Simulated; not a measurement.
# Bands of AgO

```
Ag O
1.0
     0.00000    2.40800    2.40800
     2.40800    0.00000    2.40800
     2.40800    2.40800    0.00000
Ag O
1 1
Direct
  0.00000 0.00000 0.00000
  0.75000 0.75000 0.75000
```

Atoms are numbered in the order listed.

The geometry is COD entry 7109246, unchecked; take it as a test cell.

These are results of DFT, PBE, all-electron LAPW, scalar-relativistic, not measurements.

Sampling and basis: a Γ-centred 9×9×9 k mesh, Fermi–Dirac smearing of 0.02 eV, basis error target 0.5 meV/atom, no spin polarisation.

Points in fractions of the reciprocal vectors of this cell: Γ (0, 0, 0), X (-0.5, -0.5, 0), U (-0.375, -0.375, 0.25), K (-0.375, 0, 0.375), L (0, 0, 0.5), W (-0.5, -0.25, 0.25). The path joins them by straight lines in the order Γ–X–U–K–Γ–L–W–X; legs that retrace an earlier one aren't tabulated. Energies are in eV from the Fermi level.

**Question.** Is there a gap?

**Answer.** none: with an odd electron count and no spin polarisation the bands can't all be full, a metal in this set-up (spin order or a larger cell could open a gap).

**Question.** List the levels between -20 and 9.5 eV at the symmetry points.

**Answer.** 
Γ: -18.45, -6.04 (×3), -3.25 (×2), 0.30, 0.92 (×3)
X: -17.97, -6.27, -4.63 (×2), -3.43, -2.88, -1.86, -1.42 (×2), 6.13, 9.21
U: -17.98, -5.96, -4.96, -4.41, -3.54, -3.09, -2.54, -1.37, -0.82, 7.30, 8.89
K: -17.98, -5.96, -4.96, -4.41, -3.54, -3.09, -2.54, -1.37, -0.82, 7.30, 8.89
L: -18.09, -5.62 (×2), -5.30, -3.05 (×2), -2.83, -0.03 (×2), 5.58, 7.03
W: -17.98, -5.82, -4.86, -4.73, -3.31, -2.68, -2.49, -2.33, -0.64, 7.79, 9.27

Run time: the run behind this (2 atoms in its input) took 26 s of wall time on one thread (processor not recorded). The program was a development build.
